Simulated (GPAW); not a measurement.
Runs of GPAW 26.7.0 on HfS2. Symmetry: P-3m1, No. 164, trigonal system. The conventional cell has a = 3.640 Å, b = 3.640 Å, c = 6.056 Å, α = 90.00°, β = 90.00°, γ = 120.00°. Hf (site symmetry -3m) is surrounded by 6 S at 2.54 Å. S (site symmetry 3m) has 3 Hf at 2.54 Å as nearest neighbours. The cell is a database's computed one.

```tsv
task	level	potentials or basis	cell	band path	band points	optimizer	fmax	max steps	gap on the mesh (eV)	pressure (GPa)	relaxed volume (Å³/atom)	largest force (eV/Å)
band structure	LDA	the program's PAW data sets (release 1.2.1) made for this functional, pw	as given	GMKGALHA,LM,KH	60	-	-	-	(a)	-3.9	-	0.20
band structure	PBEsol	PAW data sets generated in the run's folder for this functional, pw	as given	GMKGALHA,LM,KH	80	-	-	-	1.12	(b)	-	0.02
relaxation of cell and atoms	LDA	the program's PAW data sets (release 1.2.1) made for this functional, pw	relaxed	-	-	LBFGS	0.05 eV/Å	40	0.63	-0.1	(c)	0.01
relaxation of cell and atoms	PBEsol	PAW data sets generated in the run's folder for this functional, pw	relaxed	-	-	BFGS	0.01 eV/Å	100	0.96	0.0	22.13	-
```

Alike in all rows: no spin polarisation; k mesh 8 × 8 × 5; cutoff (eV) 600; smearing fermi-dirac 0.05 eV.

Problem. Fill in the values left out.

Solution. (a) 1.06; (b) -1.3; (c) 20.74.

Caveats: spin-orbit coupling is left out, which moves the levels of the heavy elements; this functional lacks dispersion, which binds the layers, so the pressure and a relaxed spacing across them are unreliable (some runs); the real-space grid changes only in steps as the cell moves (some runs); an odd mesh through Γ misses points on the zone boundary, where band edges often lie (some runs).

A k mesh can miss the band edges, and the runs leave out spin-orbit coupling on Hf.

Runs at the PBE level aren't shown here.

Wall times with 3 atoms in the input: LDA band structure, 76 s; PBEsol band structure, 93 s; LDA cell relaxation, 5.4 min; PBEsol cell relaxation, 6.9 min. They ran on one thread of Arm Neoverse V2. This isn't a like-for-like benchmark. The hosts were shared with other jobs, which can slow a run.
